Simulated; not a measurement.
# TiAu: computed DOS

```cif
data_structure
_symmetry_space_group_name_H-M 'P4/nmm:1'
_symmetry_Int_Tables_number 129
_cell_length_a 3.3223
_cell_length_b 3.3223
_cell_length_c 6.1029
_cell_angle_alpha 90.000
_cell_angle_beta 90.000
_cell_angle_gamma 90.000
_cell_volume 67.36
loop_
_atom_site_label
_atom_site_type_symbol
_atom_site_symmetry_multiplicity
_atom_site_Wyckoff_symbol
_atom_site_fract_x
_atom_site_fract_y
_atom_site_fract_z
_atom_site_occupancy
Ti1 Ti 2 c 0.00000 0.50000 0.86450 1
Au1 Au 2 c 0.00000 0.50000 0.36034 1
```

The runs use the primitive cell with vectors (3.322, 0.000, 0.000), (0.000, 3.322, 0.000), (0.000, 0.000, 6.103) Å, to which the k mesh refers.

It takes space group P4/nmm (No. 129, tetragonal). The conventional cell has a = 3.322 Å, b = 3.322 Å, c = 6.103 Å, α = 90.00°, β = 90.00°, γ = 90.00°. Ti (site symmetry 4mm) has 6 Au at 2.72 to 3.08 Å and 4 Ti at 2.87 Å as nearest neighbours. Around Au (site symmetry 4mm) lie 6 Ti at 2.72 to 3.08 Å and 4 Au at 2.90 Å.

The cell is the one relaxed in the Materials Project (mp-998972), not relaxed further here; entries there can be hypothetical.

No spin–orbit coupling, which matters for the heavy atoms here.

Computed with an electronic-structure code, DFT, PBE, all-electron LAPW, scalar-relativistic.

Settings: a Γ-centred 12×12×7 k mesh, Fermi–Dirac smearing of 0.08 eV, basis error target 0.5 meV/atom, no spin polarisation.

States per eV and cell, averaged over 0.6 eV, from -8.8 to 4.2 eV, with energies (bin centres) from the Fermi level; empty bins are left out. The partial columns, the largest 4 alone, are projections on Löwdin-orthogonalised atomic shells (those that the program's projection atoms carry: the occupied ones and, for some elements, an empty d or f shell; other empty shells have no column), summed over atoms of an element. Weights on diffuse s and p shells depend on that basis and aren't pure angular character.

```tsv
E (eV)	total	Au 5d	Ti 3d	Au 6s	Ti 4s
-8.6	0.19	0.00	0.00	0.13	0.05
-8.0	0.46	0.02	0.01	0.31	0.10
-7.4	0.61	0.09	0.03	0.38	0.10
-6.8	2.06	1.17	0.12	0.63	0.12
-6.2	6.14	5.23	0.21	0.46	0.19
-5.6	5.81	5.11	0.28	0.11	0.26
-5.0	7.25	6.30	0.51	0.12	0.25
-4.4	5.81	4.81	0.39	0.17	0.37
-3.8	7.08	6.28	0.40	0.19	0.14
-3.2	1.85	1.18	0.19	0.28	0.17
-2.6	2.36	0.70	0.70	0.64	0.23
-2.0	0.61	0.14	0.22	0.17	0.06
-1.4	2.15	0.29	1.14	0.16	0.37
-0.8	5.46	0.40	4.14	0.15	0.37
-0.2	2.55	0.13	1.76	0.11	0.08
0.4	2.90	0.15	2.39	0.05	0.06
1.0	4.81	0.37	4.23	0.05	0.04
1.6	7.28	0.41	6.38	0.11	0.12
2.2	4.45	0.14	3.94	0.08	0.16
2.8	4.05	0.10	3.16	0.17	0.32
3.4	1.91	0.05	1.01	0.22	0.22
4.0	2.19	0.05	0.73	0.51	0.26
```

Q: Which of the resolved shells contributes most within 0.3 eV of the Fermi level?

A: Ti 3d, with 68 % of all states there; Au 5d follows with 5 %.

Q: Where is the centre of the filled Au 5d states between -14 eV and the top of the filled states?

A: -4.81 eV from the Fermi level.

The run behind this (4 atoms in its input) took 5 min of wall time on one thread (processor not recorded). The command was `dft run input.yaml --threads 1 --pin off --max-ram 3072MiB --backend cpu --events-out ev --progress --plain --runs-dir out`. The program was a development build.
